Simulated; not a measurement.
**How far is PAW off for TiPt?**

```xyz
4
Lattice="4.6003 0.0000 0.0000 0.0000 2.7682 0.0000 0.0000 0.0000 4.8503" Properties=species:S:1:pos:R:3 pbc="T T T"
Ti    1.1501    1.3841    3.3893
Ti    3.4502    1.3841    1.4610
Pt    1.1501    0.0000    0.9109
Pt    3.4502    0.0000    3.9394
```

Atoms are numbered in the order listed.

Structure from Materials Project entry mp-998949 (possibly hypothetical), not relaxed further.

Spin–orbit coupling is left out, though it moves levels of the heavy atoms by tenths of an eV or more.

All numbers are computed: DFT, r2SCAN, PAW with the program's default frozen-core files, scalar-relativistic; DFT, r2SCAN, all-electron LAPW, scalar-relativistic.

For PAW: a Γ-centred 8×13×8 k mesh, Fermi–Dirac smearing of 0.05 eV, cutoff 500 eV, no spin polarisation; the PAW files were made with PBE, and the program remakes their frozen cores for this functional. LAPW targets a basis error of 1 meV/atom. The runs share mesh, smearing and spin set-up. Plane-wave (PAW) pressures include the program's estimate of the Pulay term.

Stress and pressure are positive in compression.

Levels count from the Fermi level.

PAW results:

```
                      quantity     PAW
                pressure (GPa)   -0.36
               stress xx (GPa)   -0.13
               stress yy (GPa)   -0.93
               stress zz (GPa)   -0.01
highest filled level at R (eV)  -1.995
  lowest empty level at R (eV)   0.412
highest filled level at Γ (eV)  -0.203
  lowest empty level at Γ (eV)   0.018
highest filled level at X (eV)  -0.733
  lowest empty level at X (eV)   0.244
```

What does LAPW (all electrons) give for the same quantities?


```csv
quantity,LAPW
pressure (GPa),-0.34
stress xx (GPa),-0.13
stress yy (GPa),-0.89
stress zz (GPa),-0.01
highest filled level at R (eV),-1.993
lowest empty level at R (eV),0.412
highest filled level at Γ (eV),-0.201
lowest empty level at Γ (eV),0.019
highest filled level at X (eV),-0.733
lowest empty level at X (eV),0.243
```

Run times: of two timed runs behind this (inputs of 4 atoms), the shorter took 82 s of wall time and the longer 4.4 min, on one thread (processor not recorded). The program was a development build.
